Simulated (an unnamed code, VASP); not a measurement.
# P in two plane-wave programs, part 2 of 2

Aim: how closely do two programs agree when they are given the same cell, functional and k mesh? The cell is taken from a series of runs on this material, whose earlier steps may have relaxed, scaled, displaced or heated it; both programs get it as it stands.

VASP 6.6.1 and the unnamed code.

So far: The starting structure; VASP: single point, PBE; the unnamed code: single point, PBE; Comparison.

## 5. VASP: single point, r2SCAN

Level of this step: r2SCAN; plane waves and PAW (P) (VASP).

A single point takes one fixed geometry, so differences don't come from the geometry; what else differs is listed under the comparison.

INCAR reads:

```
SYSTEM = P
PREC = Accurate
ENCUT = 440
EDIFF = 1E-06
NELM = 120
ISMEAR = 0
SIGMA = 0.01
LREAL = .FALSE.
ALGO = Normal
METAGGA = R2SCAN
LASPH = .TRUE.
NBANDS = 16
LORBIT = 11
LWAVE = .FALSE.
LCHARG = .FALSE.
ISIF = 2
LDIPOL = .TRUE.
IDIPOL = 3
DIPOL = 0.5 0.5 0.5
LVHAR = .TRUE.
GGA_COMPAT = .FALSE.
EFERMI = MIDGAP
NELMDL = -8
LMIXTAU = .TRUE.
```

POSCAR reads:

```
P
1.0
    4.4396593299      0.0000000000      0.0000000000
    0.0000000000      3.2973472277      0.0000000000
    0.0000000000      0.0000000000     27.4000000000
P
4
Direct
    0.4175149717      0.3983795000      0.4612761587
    0.0824850283      0.8983795000      0.4612761587
    0.9175149717      0.8983795000      0.5387238413
    0.5824850283      0.3983795000      0.5387238413
```

KPOINTS reads:

```
Automatic mesh
0
Gamma
6 8 1
0 0 0
```

The projector-augmented-wave data sets are P (PBE family, release 64).

Launch:

```sh
> mpirun -np 1 vasp_std
```

Numbers of over 12 decimals in the logs are rounded to 6 here.

Output:

```text
[banner, memory and clock lines left out]
running    1 mpi-ranks, on    1 nodes
[...]
|                                                                             |
|               ----> ADVICE to this user running VASP <----                  |
|                                                                             |
|     You enforced a specific xc type in the INCAR file but a different       |
|     [... a line on the potential file left out ...]
|     I HOPE YOU KNOW WHAT YOU ARE DOING!                                     |
|                                                                             |

 LDA part: xc-table for (None), standard interpolation
 POSCAR, INCAR and KPOINTS ok, starting setup
[...]
entering main loop
       N       E                     dE             d eps       ncg     rms          rms(c)
DAV:   1     0.119998998175E+03    0.12000E+03   -0.55608E+03   648   0.740E+02
DAV:   2    -0.223469246209E+02   -0.14235E+03   -0.13465E+03  1016   0.149E+02
DAV:   3    -0.392884795084E+02   -0.16942E+02   -0.16797E+02   904   0.629E+01
DAV:   4    -0.396223019316E+02   -0.33382E+00   -0.33307E+00   888   0.113E+01
[...]
DAV:  90    -0.357491809826E+02   -0.77346E-05   -0.18915E-06   576   0.131E-02    0.804E-05
DAV:  91    -0.357491822125E+02   -0.12299E-05   -0.76113E-07   568   0.879E-03    0.661E-05
DAV:  92    -0.357491827908E+02   -0.57836E-06   -0.16186E-07   528   0.479E-03
   1 F= -.35749183E+02 E0= -.35749183E+02  d E =0.000000E+00
```

OUTCAR, selected parts (step 5):

```text
  Total        0.1390545      0.1061546     -0.5831018      0.0000000      0.0000000      0.0000000
  in kB        0.5554318      0.4240182     -2.3291105      0.0000000      0.0000000      0.0000000
  external PRESSURE =      -0.4498868 kB  Pullay stress =       0.0000000 kB

 POSITION                                       TOTAL-FORCE (eV/Angst)
 -----------------------------------------------------------------------------------
      1.85362      1.31360     12.63897        -0.341716      0.000000      0.133532
      0.36621      2.96227     12.63897         0.341716     -0.000000      0.133532
      4.07345      2.96227     14.76103        -0.341716     -0.000000     -0.133532
      2.58604      1.31360     14.76103         0.341716      0.000000     -0.133532
 -----------------------------------------------------------------------------------
    total drift:                               -0.000000      0.000050     -0.000002

  FREE ENERGIE OF THE ION-ELECTRON SYSTEM (eV)
  ---------------------------------------------------
  free  energy   TOTEN  =       -35.7491827908 eV

  energy  without entropy=      -35.7491827908  energy(sigma->0) =      -35.74918279

[... 3 further parts left out ...]
[key lines of the parts left out:]
E-fermi :  -2.5400
```

## 6. The unnamed code: single point, r2SCAN

The same cell, functional and mesh now go to the unnamed code, which takes its cutoff from its data sets.

The cell is taken from a series of runs on this material, whose earlier steps may have relaxed, scaled, displaced or heated it; both programs get it as it stands.

input.yaml reads:

```yaml
crystal:
  lattice:
    - [4.4396593299, 0.0, 0.0]
    - [0.0, 3.2973472277, 0.0]
    - [0.0, 0.0, 27.4]
  atoms:
    - { symbol: P, position: [0.4175149717, 0.3983795, 0.4612761587] }
    - { symbol: P, position: [0.0824850283, 0.8983795, 0.4612761587] }
    - { symbol: P, position: [0.9175149717, 0.8983795, 0.5387238413] }
    - { symbol: P, position: [0.5824850283, 0.3983795, 0.5387238413] }
  periodic: [true, true, false]
kpoints:
  mp_grid: { grid: [6, 8, 1] }
  band_path:
    path:
      - [0.0, 0.0, 0.0]
      - [0.5, 0.0, 0.0]
      - [0.5, 0.5, 0.0]
      - [0.0, 0.5, 0.0]
      - [0.0, 0.05, 0.0]
    npoints: 1
hamiltonian:
  xc: r2scan
  pseudopotentials: { kind: paw, paw: { folder: "./paw" } }
scf:
  occupations: { method: fixed }
  n_extra_bands: 5
output:
  eigenvalues: true
  write_density: true
  write_potential: true
  elf: true
  volumetric_format: npy
```

Launch:

```sh
> dft run input.yaml --threads 3 --pin off --max-ram 92160MiB --backend cuda --events-out ev --progress --plain --runs-dir out --devices 1 --max-vram 13GiB
```

Output:

```text
[...]
GPUs: using 1 of 1 available (devices: 1).
[...]
GPU FFT provider: cuFFT
GPU libraries: cuBLAS 13.8.2, cuFFT 12.4.0, cuSOLVER 12.3.4
Crystal: 4 atoms, lattice volume = 401.111 Å³
Basis set: ecut = 500 eV, 10067 PW (Γ), exchange–correlation on 144×100×800 points (64 copies of the dense FFT grid, shifted against one another)
[...]
--- Band table (eV; the first three rows and the last of 20) ---
  k-point 0: bands = [... 6 lower, -8.7717, -7.0260, -6.9812, -5.0892, -4.1861, -3.2697, -2.0972, -1.4414, ... 1 higher]
  k-point 1: bands = [... 6 lower, -9.6483, -7.8299, -6.9431, -5.1508, -3.9978, -2.3586, -1.8153, -0.8436, ... 1 higher]
  k-point 2: bands = [... 6 lower, -9.3168, -8.2050, -6.8706, -5.5808, -3.6185, -3.4470, -1.5243, -1.1736, ... 1 higher]
  k-point 19: bands = [... 6 lower, -10.1193, -10.1193, -6.4660, -6.4660, -2.4407, -2.4407, -0.5488, -0.5488, ... 1 higher]
[key lines of the parts left out:]
SCF converged after 9 iterations
Free energy (F): -3036.495405 eV
Fermi energy:    -5.089212 eV
```

The job ended after 18 s (1 × NVIDIA H100 80GB HBM3 (shared by up to 6 runs) with 3 threads of AMD EPYC 7R13 (Zen 3), shared host; peak memory 1.5 GiB).

## 7. Comparison

What differs besides the data sets and the points named for the pairs above, as far as they apply: VASP keeps PBE cores, the unnamed code makes them for the functional; fixed occupations in the unnamed code, narrow Gaussian smearing in VASP; the cutoff is 500 eV in the unnamed code and 440 eV in VASP. Total energies have different zeros and are not compared.

The two programs side by side:

| quantity | unnamed code | VASP | difference |
| --- | --- | --- | --- |
| gap on the k mesh (eV) | 0.903 | 0.930 | -0.027 |

A gap on the mesh is an upper bound, since the band edges may lie between its points. Where the cell holds vacuum, a pressure given here is an average over it and none of the material.

## 8. What came out

| Item | Value |
| --- | --- |
| difference in gap on the k mesh (single point, PBE) | -0.017 eV |
| difference in gap on the k mesh (single point, r2SCAN) | -0.027 eV |

**Reading.** The difference in gap on the k mesh is -0.027 eV (single point, r2SCAN), within the 0.08 eV picked in this series as the mark of a large difference. How closely two codes agree says nothing of how well the functional describes the real material.

[Lines on the potential files, build, host, timing and source positions are cut from VASP's logs without a mark.]

[Logs are printed without paths, hosts, clocks, repeated set-up lines and the standing remarks that a program may print on its own settings, such as how far it seeks lower states.]

[Hosts, paths, dates, database ids (printed as entryN), source tags and the programs' standing remarks are cut or masked in the printed files.]

[VASP runs that did not converge can be left out without a line of their own.]
